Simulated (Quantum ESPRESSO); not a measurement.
A calculation with Quantum ESPRESSO 7.5 of InTe (native input, structure typed inline):

File pw.in:

```
&CONTROL
  calculation = 'scf'
  prefix = 'pwscf'
  outdir = './tmp'
  pseudo_dir = './pseudo'
  tprnfor = .true.
  tstress = .true.
  disk_io = 'low'
/
&SYSTEM
  ibrav = 0
  nat = 2
  ntyp = 2
  ecutwfc = 55
  ecutrho = 440
  nbnd = 16
  occupations = 'smearing'
  smearing = 'fd'
  degauss = 0.00367493
/
&ELECTRONS
  conv_thr = 4d-10
  electron_maxstep = 120
  mixing_beta = 0.5
/
ATOMIC_SPECIES
Te   127.6000 Te_pbe_v1.uspp.F.UPF
In   114.8180 In.pbe-dn-rrkjus_psl.0.2.2.UPF
CELL_PARAMETERS angstrom
   3.8823560000    0.0000000000    0.0000000000
   0.0000000000    3.8823560000    0.0000000000
   0.0000000000    0.0000000000    3.8823560000
ATOMIC_POSITIONS crystal
Te     0.5000000000    0.5000000000    0.5000000000
In     0.0000000000    0.0000000000    0.0000000000
K_POINTS automatic
7 7 7 0 0 0
```

File pp_density.in:

```
&INPUTPP
  prefix = 'pwscf'
  outdir = './tmp'
  filplot = 'density.dat'
  plot_num = 0
/
&PLOT
  nfile = 1
  filepp(1) = 'density.dat'
  iflag = 3
  output_format = 6
  fileout = 'density.cube'
/
```

Contents of pp_potential.in:

```
&INPUTPP
  prefix = 'pwscf'
  outdir = './tmp'
  filplot = 'potential.dat'
  plot_num = 11
/
&PLOT
  nfile = 1
  filepp(1) = 'potential.dat'
  iflag = 3
  output_format = 6
  fileout = 'potential.cube'
/
```

Potentials or basis: SSSP 1.3 efficiency PBE.

The run is started by

```sh
$ OMP_NUM_THREADS=1 pw.x -in pw.in > pw.out
$ OMP_NUM_THREADS=1 pp.x -in pp_density.in > pp_density.out
$ OMP_NUM_THREADS=1 pp.x -in pp_potential.in > pp_potential.out
```

The cell comes from a database or a generator and needn't be the stable form of this composition.

**Question.** Write the same calculation in another form: ASE script, Cartesian positions.

**Answer.** As run:

The input run.py:

```python
import numpy as np
from ase.calculators.espresso import Espresso, EspressoProfile
from ase.io import read

atoms = read('InTe.xyz')

input_data = {
    'control': {'calculation': 'scf', 'prefix': 'pwscf', 'outdir': './tmp', 'tprnfor': True, 'tstress': True, 'disk_io': 'nowf'},
    'system': {'ecutwfc': 55.0, 'ecutrho': 440.0, 'nbnd': 16, 'occupations': 'smearing', 'smearing': 'fd', 'degauss': 0.00367493},
    'electrons': {'conv_thr': 4e-10, 'electron_maxstep': 120, 'mixing_beta': 0.5},
}
pseudopotentials = {'Te': 'Te_pbe_v1.uspp.F.UPF', 'In': 'In.pbe-dn-rrkjus_psl.0.2.2.UPF'}
profile = EspressoProfile(command='pw.x', pseudo_dir='pseudo')
dft = Espresso(profile=profile, input_data=input_data, pseudopotentials=pseudopotentials, kpts=(7, 7, 7), koffset=(0, 0, 0))
atoms.calc = dft

print(f'energy {atoms.get_potential_energy():.8f} eV')
print('forces (eV/A)')
print(np.round(atoms.get_forces(), 6))
print('stress (eV/A^3, Voigt)')
print(np.round(atoms.get_stress(), 8))
print(f'Fermi level {dft.get_fermi_level():.4f} eV')
```

The input InTe.xyz:

```xyz
2
Lattice="3.8823560000 0.0000000000 0.0000000000 0.0000000000 3.8823560000 0.0000000000 0.0000000000 0.0000000000 3.8823560000" Properties=species:S:1:pos:R:3 pbc="T T T"
Te     1.9411780000      1.9411780000      1.9411780000
In     0.0000000000      0.0000000000      0.0000000000
```

Potentials or basis: SSSP 1.3 efficiency PBE.

Launch:

```bash
$ OMP_NUM_THREADS=1 python run.py
```

Both were run:

|  | native input, structure typed inline | ASE script, Cartesian positions |
| --- | --- | --- |
| Pressure | 0.0 GPa | 0.0 GPa |
| Band gap on the k mesh | none (metal or under the smearing width) | none (metal or under the smearing width) |

Keys that steer only the numerical path or the files written may differ.

Time and hardware: of two timed runs behind this (PBE single point; inputs of 2 atoms), the shorter took 22 s of wall time and the longer 23 s, on one thread of Arm Neoverse V1. The hosts were shared, so the times are rough.
